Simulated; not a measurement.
Crystal: LaP.

```
La P
1.0
     0.00000    3.01250    3.01250
     3.01250    0.00000    3.01250
     3.01250    3.01250    0.00000
La P
1 1
Direct
  0.00000 0.00000 0.00000
  0.50000 0.50000 0.50000
```

Base run:

```yaml
Program: an electronic-structure code
Functional: LDA
Potentials_or_basis: all-electron LAPW, scalar-relativistic
Cutoff: 151 eV (chosen from the basis error)
Basis_error_allowed: 0.001 eV/atom
k_mesh: 8 × 8 × 8
Occupations: fermi-dirac, width 0.05 eV
Spin: no spin polarisation
```

Its results: pressure -3.2 GPa.

Problem. The run is repeated on the same cell with these changes: functional from LDA to PBE; occupations from fermi-dirac, width 0.05 eV to gaussian, width 0.02 eV. What comes out?

Solution. Pressure 1.1 GPa.

Of two timed runs behind this (inputs of 2 atoms), the shorter needed 3.3 s of wall time and the longer 4.6 s, on 2 threads of Arm Neoverse V1. The hosts were shared with other jobs. The program was a development build.
